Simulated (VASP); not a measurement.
# Equation of state: plane-wave cutoff (eV) in 6 materials

VASP 6.6.1, equation of state with PBE. Wanted: equilibrium volume within 0.05 %; bulk modulus within 0.4 %.

For each material the setting was tightened step by step while the others stayed fixed. A value counts as enough if it and every tighter one keep the quantity within half of the tolerance of the tightest run.

Materials with a 3d metal here need 360 to 480 eV, materials without a 3d metal 260 to 700 eV (equilibrium volume); the medians are 440 and 340 eV.

| Material | Equilibrium volume: plane-wave cutoff (eV) | Bulk modulus: plane-wave cutoff (eV) |
|---|---|---|
| W (Im-3m) | 260 | 390 |
| BaS (Fm-3m) | 340 | 300 |
| ZnSe (F-43m) | 360 | > 580 |
| CuI (F-43m) | 440 | 340 |
| Ti (P6/mmm) | 480 | 480 |
| SiO₂ (P6_222) | 700 | 400 |

A ≤ means that even the loosest run tried was enough; a > means that the value before the tightest run was still off, so the need isn't settled.

Cost: 6 timed runs behind this (PBE relaxation) took 14 to 66 min of wall time each (median 19 min), on 1 to 8 MPI ranks of various AMD EPYC and Intel Xeon processors. Launch command of the longest: `mpirun -np 1 vasp_std > vasp.out`. The hosts were shared with other jobs, which can slow a run.
